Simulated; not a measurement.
## A sublattice moved along a line in CsI

The calculation used an electronic-structure code, DFT PBE, scalar-relativistic, plane waves, PAW. The runs took a 420 eV cutoff, a Γ-centred 6×6×6 mesh and Gaussian smearing (0.05 eV). No spin polarisation. Energies are free energies at this smearing, counted from the undisturbed cell; pressure is positive in compression.

The starting cell (as given, not relaxed at this level; it stands at 0.8 GPa):

```
CELL_PARAMETERS angstrom
4.56670 0.00000 0.00000
0.00000 4.56670 0.00000
0.00000 0.00000 4.56670
ATOMIC_POSITIONS crystal
Cs 0.00000 0.00000 0.00000
I 0.50000 0.50000 0.50000
```

Every I atom is moved by x along the Cartesian unit vector (0.707, 0.707, 0.000); the cell and all other atoms stay fixed.

| x (Å) | ΔE (meV/cell) |
| --- | --- |
| -0.1000 | 3.9 |
| -0.0500 | 1.0 |
| 0.0000 | 0.0 |
| 0.0125 | 0.1 |
| 0.0250 | 0.2 |
| 0.0375 | 0.5 |
| 0.0625 | 1.5 |
| 0.0750 | 2.2 |
| 0.0875 | 3.0 |

(1) Predict the force along x on the moved atoms (eV/Å) at each point.

Answers

(1)
| x (Å) | force along x on the moved atoms (eV/Å) |
| --- | --- |
| -0.1000 | 0.08 |
| -0.0500 | 0.04 |
| 0.0000 | 0.00 |
| 0.0125 | -0.01 |
| 0.0250 | -0.02 |
| 0.0375 | -0.03 |
| 0.0625 | -0.05 |
| 0.0750 | -0.06 |
| 0.0875 | -0.07 |

Cost: 9 of the runs behind this (PBE single point; inputs of 2 atoms) took 2.5 to 11 s of wall time each (median 8.5 s), on one thread of Arm Neoverse V1 or Arm Neoverse V2. Launch command: `dft run input.yaml --threads 1 --pin off --max-ram 2560MiB --backend cpu --events-out ev --progress --plain --runs-dir out`. The hosts were shared with other jobs. The program was a development build.
